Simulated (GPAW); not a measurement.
**Ti3AlC in GPAW: convergence with k mesh**

Crystal: Ti3AlC.

```
Ti Al C
1.0
     4.16994    0.00000    0.00000
     0.00000    4.16994    0.00000
     0.00000    0.00000    4.16994
Ti Al C
3 1 1
Cartesian
  0.0000 2.0850 2.0850
  2.0850 0.0000 2.0850
  2.0850 2.0850 0.0000
  0.0000 0.0000 0.0000
  2.0850 2.0850 2.0850
```

The cell comes from a database or a generator and needn't be the stable form of this composition.

| Item | Value |
| --- | --- |
| Program | GPAW 26.7.0 |
| Task | convergence study |
| Functional | LDA |
| Potentials or basis | the program's PAW data sets (release 1.2.1) made for this functional |
| Cutoff | 800 eV |
| Basis | pw |
| k mesh | 2 × 2 × 2 |
| Occupations | fermi-dirac, width 0.05 eV |
| Spin | no spin polarisation |

These are the settings of the first run; the series varies k mesh, with any setting tied to it.

Hardware: 1 thread of Arm Neoverse N1, with other jobs on the host.

The values tried are 2 × 2 × 2, 3 × 3 × 3, 4 × 4 × 4, 5 × 5 × 5, 6 × 6 × 6, 7 × 7 × 7, 9 × 9 × 9, loosest first. From which on does the pressure stay within 0.1 GPa of the tightest run that finished?

From 3 × 3 × 3 on.

| k mesh | energy less the tightest run, at zero smearing (meV/atom) | pressure (GPa) | SCF cycles | CPU time (s) | peak memory (GiB) |
| --- | --- | --- | --- | --- | --- |
| 2 × 2 × 2 | 90.13 | -5.70 | 11 | 25 | 0.2 |
| 3 × 3 × 3 | 4.98 | -6.90 | 11 | 24 | 0.2 |
| 4 × 4 × 4 | 3.03 | -6.92 | 11 | 52 | 0.22 |
| 5 × 5 × 5 | 0.88 | -6.98 | 11 | 52 | 0.22 |
| 6 × 6 × 6 | -0.26 | -6.99 | 11 | 99 | 0.25 |
| 7 × 7 × 7 | 0.25 | -7.00 | 11 | 99 | 0.25 |
| 9 × 9 × 9 | 0.00 | -7.00 | 11 | 170 | 0.29 |

Against the tightest run, the energy stays within 1 meV/atom from 5 × 5 × 5 on. Meshes of other sizes hit other points, so gaps and Fermi surfaces needn't settle smoothly. The tightest run that finished is the yardstick and may itself not be fully converged.
